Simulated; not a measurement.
Crystal: CuO (Tenorite).

```
CELL_PARAMETERS angstrom
2.34185 -1.71130 0.00000
2.34185 1.71130 0.00000
-0.85003 0.00000 5.05787
ATOMIC_POSITIONS crystal
Cu 0.50000 0.00000 0.50000
Cu 0.00000 0.50000 0.00000
O 0.41840 0.58160 0.75000
O 0.58160 0.41840 0.25000
```

Base run:

```yaml
Program: an electronic-structure code
Functional: PBEsol
Potentials_or_basis: all-electron LAPW, scalar-relativistic
Cutoff: 406 eV (chosen from the basis error)
Basis_error_allowed: 0.002 eV/atom
k_mesh: 10 × 10 × 5
Occupations: fermi-dirac, width 0.05 eV
Spin: no spin polarisation
Hubbard_terms: Cu d U = 6 eV
```

Its results: band gap on the k mesh none (metal or under the smearing width); pressure 0.4 GPa; largest force 0.208 eV/Å.

Q: The run is repeated on the same cell with these changes: hubbard terms from Cu d U = 6 eV to none. What comes out?

A: Band gap on the k mesh none (metal or under the smearing width); pressure -2.7 GPa; largest force 0.358 eV/Å.

Caveats: the run has no spin polarisation; the density of states is complete only up to the lowest level of the last band computed; U is the effective U less J, on atomic orbitals that reach past the spheres (some runs); U without spin polarisation on a metal has little footing (some runs); semilocal functionals often make such compounds metallic where correlation or magnetic order opens a gap, which also shifts bond lengths (some runs).

Timing: of two timed runs behind this (inputs of 4 atoms), the shorter took 24 s of wall time and the longer 27 s, on 2 threads of Intel Xeon 6975P-C (Granite Rapids). Launch command: `dft run input.yaml --threads 2 --pin off --max-ram 8192MiB --backend cpu --events-out ev --progress --plain --runs-dir out`. The hosts were shared with other jobs. The program was a development build.
